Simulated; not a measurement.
# SbPd: reading a single point

```
Pd Sb
1.0
     2.02101    3.50048    0.00000
    -2.02101    3.50048    0.00000
     0.00000    0.00000    5.54362
Pd Sb
2 2
Direct
  0.00000 0.00000 0.00000
  0.00000 0.00000 0.50000
  0.33333 0.33333 0.25000
  0.66667 0.66667 0.75000
```

Level: PBE, no spin polarisation; 420 eV; 10×10×6 Γ-centred mesh; fermi-dirac occupations (width 0.123 eV); the program, fixed geometry.

Problem. Describe some of the short contacts.

Solution. Pd–Sb at 2.71 Å: least valence density 0.38 e/Å³ and ELF 0.39 there. Pd–Pd at 2.77 Å: least valence density 0.30 e/Å³ and ELF 0.20 there. Both are smooth PAW fields, read partly inside the augmentation spheres.

Problem. Is the cell too large or too small?

Solution. The pressure is 9.6 GPa (compression positive), so with the atoms held at these fractions the cell would first expand.

Problem. Is there a gap?

Solution. It is a metal, with about 1.8 states/eV a cell as the mean within 0.25 eV of the Fermi level, mostly Sb p (55 %) and Pd d (31 %).

Problem. How is the charge shared?

Solution. Bader charges in e: Sb +0.47, Pd -0.47. In the mean Sb gives up most and Pd takes most.

Problem. Is it stable against the elements?

Solution. -0.38 eV an atom against the elements' usual phases (free molecules for gases, crystals otherwise, with no correction for O₂ or N₂), so it is bound against them; other compounds may still compete. Relaxing would lower it.

Origin: a database entry at a rescaled volume.

Timing: the run behind this (4 atoms in its input) needed 36 s of wall time on one thread (processor not recorded). Command: `dft run input.yaml --threads 1 --pin off --max-ram 2560MiB --backend cpu --events-out ev --progress --plain --runs-dir out`. The program was a development build.
